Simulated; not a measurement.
# AgBr (Fm-3m): settings compared, part 2 of 2

Earlier steps stand in the parts before.

**4. Band structure, PBEsol**

Input file input.yaml:

```yaml
crystal:
  lattice:
    - [0.0, 2.87015, 2.87015]
    - [2.87015, 0.0, 2.87015]
    - [2.87015, 2.87015, 0.0]
  atoms:
    - { symbol: Ag, position: [0.0, 0.0, 0.0] }
    - { symbol: Br, position: [0.5, 0.5, 0.5] }
kpoints:
  mp_grid: { grid: [6, 6, 6] }
  band_path:
    path:
      - [0.0, 0.0, 0.0]
      - [0.5, 0.0, 0.5]
      - [0.5, 0.25, 0.75]
      - [0.375, 0.375, 0.75]
      - [0.0, 0.0, 0.0]
      - [0.5, 0.5, 0.5]
      - [0.625, 0.25, 0.625]
      - [0.5, 0.25, 0.75]
    npoints: 12
scf:
  occupations: { method: fermi_dirac, width: 0.05 }
hamiltonian:
  xc: pbesol
  pseudopotentials: { kind: all_electron, lapw: { basis_error: 0.001 } }
output:
  forces: true
  stress: true
  eigenvalues: true
```

Potentials or basis: all-electron LAPW, scalar-relativistic.

Launch:

```bash
dft run input.yaml --threads 1 --pin off --max-ram 3072MiB --backend cpu --events-out ev --progress --plain --runs-dir out
```

Log:

```text
Warning: RAYON_NUM_THREADS=1 ignored (pool sized by the plan → 1); use --threads N
LAPW: plane waves up to 7.499 Å⁻¹, error target 1.0e-3 eV per atom; small_component_spin mean_spin; Br in spheres of 1.352 Å, 25 of its electrons in bands, Dirac shells []; Ag in spheres of 1.518 Å, 19 of its electrons in bands, Dirac shells [] (how accurate: hamiltonian.pseudopotentials.lapw.basis_error, Limitations)
Engine: dft, x86_64-unknown-linux-gnu
Pseudopotentials: kind: all_electron
Pseudopotential: Ag, LAPW, valence charge 19, lapw/all_electron/scalar/gaussian/Ag, Koelling and Harmon's equation, gaussian nucleus
Pseudopotential: Br, LAPW, valence charge 25, lapw/all_electron/scalar/gaussian/Br, Koelling and Harmon's equation, gaussian nucleus
Functional definition: PBEsol
  exchange = pbesol_x
  correlation = pbesol_c
Crystal: 2 atoms, lattice volume = 47.287 Å³
Basis set: ecut = 214.2448595033923 eV, 331 PW (Γ), exchange–correlation at level 2
Bands: 27, of which v1, the nominal top of the filled ones, is band 22 counted from 1 (21 counted from 0)
Symmetry: 48 space group operations
Space group: Fm-3m (ITA 225), of the structure as read, at distance tolerance 3.6e-5 Å
k-points: 16 of 216
Non-local potential: Ag, projectors of the file, none
Non-local potential: Br, projectors of the file, none
Initial density: superposition of atomic densities (chi_scale 0.1, normalization cell, long waves kept (reshape's long-wave potential 0.00 eV rms))
Initial wavefunctions: plane waves of lowest kinetic energy (no species holds an atomic orbital)
Functional: x = pbesol(κ = 0.804, μ = 0.12345679012345678), c = pbesol(β = 0.046)
iter 1 solved again at ethr=4.30e-4 eV; its pass at ethr=1.00e-1 eV (dr2=1.89e-1 eV) is discarded
SCF iter   1: F=—  HF=-215467.109091 eV  |F-HF|=—  |Δ(HF+E_count)|=         —  Δρ=1.40e-2  dr2=1.90e-1  ethr=4.30e-4  ⟨swp⟩=2.7  Hψ=2773  notcnv=0
preconditioner: auto → none  [insulator: Δε(μ)=0.376 eV  Ē_g=11.197 eV  σ=0.050 eV  W_gap=0.91  n_scr=14 (ndim 8)  ℏωp=22.9 eV  f_vac=0.100  D(μ)=0.03/eV (n_scr^D=0)  ε∞_Penn≈5.2]
iter 2 solved again at ethr=5.67e-6 eV; its pass at ethr=4.30e-4 eV (dr2=2.50e-3 eV) is discarded
SCF iter   2: F=—  HF=-215467.022971 eV  |F-HF|=—  |Δ(HF+E_count)|=   8.61e-2  Δρ=2.86e-3  dr2=2.50e-3  ethr=5.67e-6  ⟨swp⟩=2.0  Hψ=2213  notcnv=0
SCF iter   3: F=—  HF=-215466.996033 eV  |F-HF|=—  |Δ(HF+E_count)|=   2.69e-2  Δρ=2.43e-3  dr2=3.84e-3  ethr=5.67e-6  ⟨swp⟩=3.0  Hψ=1393  notcnv=0
SCF iter   4: F=—  HF=-215466.995203 eV  |F-HF|=—  |Δ(HF+E_count)|=   8.29e-4  Δρ=7.06e-4  dr2=2.85e-4  ethr=5.67e-6  ⟨swp⟩=2.0  Hψ=1249  notcnv=0
SCF iter   5: F=—  HF=-215466.995230 eV  |F-HF|=—  |Δ(HF+E_count)|=   2.66e-5  Δρ=1.18e-4  dr2=3.82e-6  ethr=6.47e-7  ⟨swp⟩=2.0  Hψ=1249  notcnv=0
SCF iter   6: F=—  HF=-215466.995232 eV  |F-HF|=—  |Δ(HF+E_count)|=   2.31e-6  Δρ=3.05e-5  dr2=3.57e-7  ethr=8.69e-9  ⟨swp⟩=2.2  Hψ=1254  notcnv=0
SCF iter   7: F=-215466.995232 eV  HF=-215466.995232 eV  |F-HF|=6.58e-9  |Δ(HF+E_count)|=   3.37e-7  Δρ=3.20e-6  dr2=3.64e-9  ethr=8.11e-10  ⟨swp⟩=2.9  Hψ=1271  notcnv=0
SCF 1 converged in 7 iterations: F = -215466.995232 eV  dr2 = 3.64e-9
NSCF: frozen V_eff on 85 k-points
SCF converged after 7 iterations
Free energy (F): -215466.995232 eV
Harris-Foulkes:  -215466.995232 eV  (|F-HF|=6.58e-9)
Internal energy: -215466.995096 eV  (E = F + TS)
E sigma→0 (E₀):  -215466.995164 eV
Entropy (-TS):   -0.000137 eV (-0.068 meV/atom)
Fermi energy:    10.262365 eV
--- Per-component energies (eV) ---
  E_band       = -2210.978157
  E_kinetic    = 223815.193720
  E_xc         = -6461.324176
  E_electrostatic = -432820.864639  (all electrons and nuclei)
  E_smearing   = -0.000137  (= −TS)
  E_closure    = 0.000000  (closes the sum)
  E_atoms      = -215461.340682  (free atoms, spherical and without spin; not in F)
  Σ components = -215466.995232   (vs F -215466.995232, Δ=0.00e0)
  Basis errors (estimates in eV, not in F): energy 3.6e-4 per atom: plane waves 3.3e-4 (1.8e-4 summed), levels above the bands 9.3e-93, relativity 2.0e-8, radial functions 2.2e-5, core shells 1.2e-7; eigenvalues (radial functions only) 4.9e-6; not estimated: angular momenta, meshes, grids; target (lapw.basis_error) 1.0e-3; muffin-tin radii Br 1.352 Å, Ag 1.518 Å
--- Forces (eV/Å), atoms counted from 1 ---
  atom   1  Ag    -0.00000000     0.00000000     0.00000000
  atom   2  Br     0.00000000     0.00000000    -0.00000000
  max |Σ_I F_I| component: 7.03e-30 eV/Å
--- Stress (GPa, compression-positive) ---
       -1.626831       0.000000       0.000000
        0.000000      -1.626831       0.000000
        0.000000       0.000000      -1.626831
  P = ⅓ Tr σ = -1.6268 GPa (-16.268 kbar)
--- Band table (eV; the first three rows and the last of 16) ---
  k-point 0: bands = ["-221.6233", "-157.2453", "-157.2453", "-157.2453", "-80.0937", "-50.7680", "-50.7680", "-50.7673", "-50.7673", "-50.7673", "-43.6455", "-43.6455", "-43.6455", "-5.1711", "7.1237", "7.1237", "7.1250", "7.1250", "7.1250", "7.9965", "7.9965", "7.9965", "10.4493", "19.7677", "19.7677", "19.7677", "20.8271"]
  k-point 1: bands = ["-221.6233", "-157.2453", "-157.2453", "-157.2453", "-80.0937", "-50.7681", "-50.7681", "-50.7673", "-50.7673", "-50.7673", "-43.6460", "-43.6456", "-43.6456", "-5.0647", "6.4372", "6.5384", "6.5384", "7.2004", "7.2004", "7.5868", "8.7034", "8.7034", "11.7921", "17.8503", "18.9800", "18.9800", "20.8138"]
  k-point 2: bands = ["-221.6233", "-157.2453", "-157.2453", "-157.2453", "-80.0937", "-50.7681", "-50.7681", "-50.7673", "-50.7673", "-50.7673", "-43.6468", "-43.6457", "-43.6457", "-4.8368", "5.1331", "5.9505", "5.9505", "7.3576", "7.3576", "7.6812", "9.5689", "9.5689", "13.2880", "16.4845", "17.2860", "17.2860", "21.0854"]
  k-point 15: bands = ["-221.6233", "-157.2453", "-157.2453", "-157.2453", "-80.0937", "-50.7681", "-50.7680", "-50.7673", "-50.7673", "-50.7672", "-43.6469", "-43.6464", "-43.6462", "-4.6601", "5.7443", "5.9007", "6.2180", "7.5441", "7.5466", "7.5482", "7.6254", "8.2806", "12.8603", "17.0625", "18.0170", "18.0628", "21.7946"]
```

bands.tsv:

```text
# k_distance	band_0	band_1	band_2	band_3	band_4	band_5	band_6	band_7	band_8	band_9	band_10	band_11	band_12	band_13	band_14	band_15	band_16	band_17	band_18	band_19	band_20	band_21	band_22	band_23	band_24	band_25	band_26
# fermi_ev = 10.262365
[... 95 lines left out ...]
5.162781	-231.885699	-167.507651	-167.507651	-167.507651	-90.356034	-61.030410	-61.030403	-61.029642	-61.029635	-61.029591	-53.909063	-53.909006	-53.908553	-14.914447	-4.563228	-4.352289	-4.293902	-2.722852	-2.718037	-2.617344	-2.613622	-1.877967	3.371755	6.676763	7.174815	7.275857	12.273046
5.195030	-231.885699	-167.507651	-167.507651	-167.507651	-90.356034	-61.030409	-61.030403	-61.029638	-61.029638	-61.029591	-53.909034	-53.909034	-53.908555	-14.914188	-4.562233	-4.323536	-4.323536	-2.715708	-2.710499	-2.623420	-2.623420	-1.881992	3.386841	6.685201	7.209708	7.209708	12.395041
```

Wall time 6.1 s (1 thread of Intel Xeon 6975P-C (Granite Rapids), shared host); peak memory 0.31 GiB.

Results:

| Item | Value |
| --- | --- |
| Free energy | -215466.9952 eV |
| Pressure | -1.6 GPa |
| Band gap on the k mesh | 0.50 eV, indirect (least direct gap 2.45 eV) |
| Band gap along the path | 0.50 eV, indirect (least direct gap 2.45 eV) |

Levels at the corners of the path, in eV from the valence-band top:
```csv
point,band 18,band 19,band 20,band 21,band 22,band 23,band 24,band 25,band 26,band 27
Γ,-2.82,-2.82,-1.95,-1.95,-1.95,0.50,9.82,9.82,9.82,10.88
X,-2.87,-2.66,-2.40,-2.40,-2.30,1.47,6.91,8.90,10.91,10.91
W,-2.40,-2.39,-2.31,-2.31,-1.57,3.70,7.00,7.53,7.53,12.71
K,-2.67,-2.45,-2.23,-2.05,-1.22,2.85,6.69,8.08,9.07,10.56
Γ,-2.82,-2.82,-1.95,-1.95,-1.95,0.50,9.82,9.82,9.82,10.88
L,-2.51,-2.51,-2.17,0.00,0.00,3.55,6.51,6.64,6.64,12.02
U,-2.67,-2.45,-2.23,-2.05,-1.22,2.85,6.69,8.08,9.07,10.56
W,-2.40,-2.39,-2.31,-2.31,-1.57,3.70,7.00,7.53,7.53,12.71
```

**5. Band structure, PBEsol, spin-orbit coupling, no magnetisation**

Changes to input.yaml since step 4:

```diff
@@ -26,2 +26,5 @@
   pseudopotentials: { kind: all_electron, lapw: { basis_error: 0.001 } }
+magnetization:
+  noncollinear: true
+  spin_orbit: true
 output:
```

Potentials or basis: all-electron LAPW, relativistic spinors.

Launch:

```bash
dft run input.yaml --threads 1 --pin off --max-ram 3072MiB --backend cpu --events-out ev --progress --plain --runs-dir out
```

Run time: 40 s. Hardware: 1 thread of Intel Xeon 6975P-C (Granite Rapids), shared host; peak memory 0.47 GiB.

Results (log left out):

```
Free energy             : -215504.7684 eV
Pressure                : -1.6 GPa
Band gap on the k mesh  : 0.42 eV, indirect (least direct gap 2.27 eV)
Band gap along the path : 0.42 eV, indirect (least direct gap 2.27 eV)
```

Levels at the corners of the path, in eV from the valence-band top:
| point | band 40 | band 41 | band 42 | band 43 | band 44 | band 45 | band 46 | band 47 | band 48 | band 49 |
| --- | --- | --- | --- | --- | --- | --- | --- | --- | --- | --- |
| Γ | -2.41 | -1.85 | -1.85 | -1.85 | -1.85 | 0.42 | 0.42 | 9.71 | 9.71 | 9.71 |
| X | -2.69 | -2.31 | -2.31 | -2.20 | -2.20 | 1.39 | 1.39 | 6.82 | 6.82 | 8.81 |
| W | -2.26 | -2.20 | -2.20 | -1.62 | -1.62 | 3.61 | 3.61 | 6.89 | 6.89 | 7.40 |
| K | -2.22 | -2.03 | -2.03 | -1.29 | -1.29 | 2.76 | 2.76 | 6.60 | 6.60 | 8.00 |
| Γ | -2.41 | -1.85 | -1.85 | -1.85 | -1.85 | 0.42 | 0.42 | 9.71 | 9.71 | 9.71 |
| L | -2.15 | -0.15 | -0.15 | 0.00 | 0.00 | 3.46 | 3.46 | 6.42 | 6.42 | 6.44 |
| U | -2.22 | -2.03 | -2.03 | -1.29 | -1.29 | 2.76 | 2.76 | 6.60 | 6.60 | 8.00 |
| W | -2.26 | -2.20 | -2.20 | -1.62 | -1.62 | 3.61 | 3.61 | 6.89 | 6.89 | 7.40 |

PBEsol gaps usually lie below the measured ones, often by a third to a half.

**6. Overview**

```tsv
task	level	potentials or basis	spin	U	k mesh	gap on the mesh (eV)	pressure (GPa)
density of states	PBEsol+U	all-electron LAPW, scalar-relativistic	off	Ag d U = 6 eV	8 × 8 × 8	1.30	-0.6
density of states	PBEsol+U	all-electron LAPW, scalar-relativistic	off	Ag d U = 8 eV	8 × 8 × 8	1.45	-0.4
band structure	PBEsol	all-electron LAPW, scalar-relativistic	off	-	6 × 6 × 6	0.50	-1.6
band structure	PBEsol	all-electron LAPW, relativistic spinors	SOC, no magnetisation	-	6 × 6 × 6	0.42	-1.6
```

Alike in all rows: cell as given; cutoff (eV) 214; smearing fermi-dirac 0.05 eV; basis error allowed 0.001 eV/atom.

Caveats: U is the effective U less J, on atomic orbitals that reach past the spheres (some runs).

Compare energies only between runs with the same functional and basis.
